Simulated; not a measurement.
## Which element?

Cell vectors (Å):

```
3.7547 0.0000 0.0000
0.0000 3.7547 0.0000
0.0000 0.0000 3.7547
```

```json
{"atom": "X", "a": "0.0000", "b": "0.0000", "c": "0.0000"}
{"atom": "Hg", "a": "0.5000", "b": "0.5000", "c": "0.5000"}
```

Method: r²SCAN, all-electron LAPW, scalar-relativistic. k mesh 12×12×12, strains of ±0.003, Fermi-Dirac smearing of 0.080 eV.

Elastic constants of a crystal by Kohn-Sham DFT: slopes of the stress over finite engineering strains of the given cell, Voigt indices, Cartesian axes as in the cell vectors.

| index | elastic (GPa) |
| --- | --- |
| 11 | 58.8 |
| 12 | 33 |
| 44 | 30 |

All X atoms are one element. Which one was computed?

Ca; the crystal is CaHg (Pm-3m, a database entry that needn't be its stable phase).

Known limits: responses of metals move with mesh and smearing; no spin-orbit coupling on heavy atoms.

Cost: the r2SCAN elastic-constant run behind this (2 atoms in its input) took 8.3 min on one thread of Arm Neoverse V2, with a peak memory of 1 GiB. The host was shared, and the program was a development build.
